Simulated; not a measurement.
**Tl6SeI4: field gradients at two levels of theory**

Cell: a measured structure from the Crystallography Open Database (COD) whose atoms were relaxed with PBE, the cell held.

Space group P4/mnc (No. 128); a = 9.1780, c = 9.6750 Å.

| site | Wyckoff | site symmetry | x | y | z |
| --- | --- | --- | --- | --- | --- |
| Tl1 | 4e | 4.. | 0.5000 | 0.5000 | 0.3072 |
| Tl5 | 8h | m.. | 0.3902 | 0.1824 | 0.0000 |
| Se | 2b | 4/m.. | 0.5000 | 0.5000 | 0.0000 |
| I | 8g | ..2 | 0.1632 | 0.3368 | 0.2500 |

One atom of each set is listed.

First run. Computed with an electronic-structure code: DFT, PBE, plane waves and PAW, scalar-relativistic, 420 eV cutoff, Γ-centred 3×3×3 k-points, Fermi–Dirac smearing 0.02 eV.

| site | V_zz (10²¹ V/m²) | η |
| --- | --- | --- |
| Tl1 | -21.4 | 0.00 |
| Tl5 | -13.38 | 0.05 |
| Se | 3.22 | 0.00 |
| I | 5.20 | 0.45 |

Second run. The same atoms and settings, except that the functional is r2SCAN and the cutoff is 500 eV.

Problem. Given the first result, estimate the second.

Solution. 

```
site    V_zz     η  change of V_zz
 Tl1   -22.4  0.00           -0.99
 Tl5  -14.05  0.06           -0.67
  Se    3.45  0.00           +0.23
   I    4.55  0.59           -0.65
```

The largest change of V_zz is on Tl1, from -21.4 to -22.4. In per cent, |V_zz| changes by +5 on Tl, +7 on Se, -13 on I (all sites that start above 0.5).

Spin–orbit coupling is left out, which by the program's warning shifts gradients at and beside Tl by some per cent, and by up to a factor of two.
For the second run: With these PAW files V_zz is typically within 2 to 3 % of all-electron values, but misses above 10 % occur on I.

Cost: of two timed runs behind this (inputs of 22 atoms), the shorter took 99 s of wall time and the longer 2.4 min, on one thread of Intel Xeon Platinum 8488C (Sapphire Rapids). Launch command: `dft run input.yaml --threads 1 --pin off --max-ram 3072MiB --backend cpu --events-out ev --progress --plain --runs-dir out`. The hosts were shared, so the times are rough. The program was a development build.
